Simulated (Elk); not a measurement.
## CaSe under changes of volume

One of the cells (25.829 Å³/atom); the others are scaled copies at fixed shape and fractional positions:

```
CELL_PARAMETERS angstrom
0.00000 2.95600 2.95600
2.95600 0.00000 2.95600
2.95600 2.95600 0.00000
ATOMIC_POSITIONS crystal
Se 0.50000 0.50000 0.50000
Ca 0.00000 0.00000 0.00000
```

```yaml
Program: Elk 11.2.3 (patched build)
Functional: LDA
Potentials_or_basis: APW+lo converged
rgkmax: 10
k_mesh: 8 × 8 × 8
Occupations: fermi-dirac, width 0.05 eV
Spin: no spin polarisation
```

| volume (Å³/atom) | energy over the lowest point (meV/atom) | gap on the mesh (eV) |
| --- | --- | --- |
| 24.280 | 0.00 | 1.71 |
| 24.796 | 1.89 | 1.77 |
| 25.313 | 7.33 | 1.83 |
| 25.829 | 15.91 | 1.87 |
| 26.346 | ? | ? |
| 26.863 | 41.29 | 1.96 |
| 27.379 | 57.53 | 2.00 |

Task: What does the run at 26.346 Å³/atom give?

Result: Energy over the lowest point 27.34 meV/atom; gap on the mesh 1.92 eV.

Worked out: A Birch-Murnaghan fit of order 3 (a polynomial in V^(-2/3)) to the other rows has its minimum at 24.28 Å³/atom, just outside them, with B0 = V·E''(V) = 57 GPa and B' = 4.1. It gives 27.33 meV/atom at 26.346 Å³/atom, against the run's 27.34. A parabola through the other rows of the gap, of slope 2.21 eV per unit of ln V there, gives 1.92 eV, against the run's 1.92.

Energies are extrapolated to zero smearing.

A mesh can miss the band edges. Spin-orbit coupling on Se is left out.

Cost: 7 timed runs behind this (LDA equation of state; inputs of 2 atoms) took 25 to 31 s of wall time each (median 28 s), on 4 threads of Intel Xeon Platinum 8488C (Sapphire Rapids). Launch command: `OMP_NUM_THREADS=4 elk`. The hosts were shared, so the times are rough.
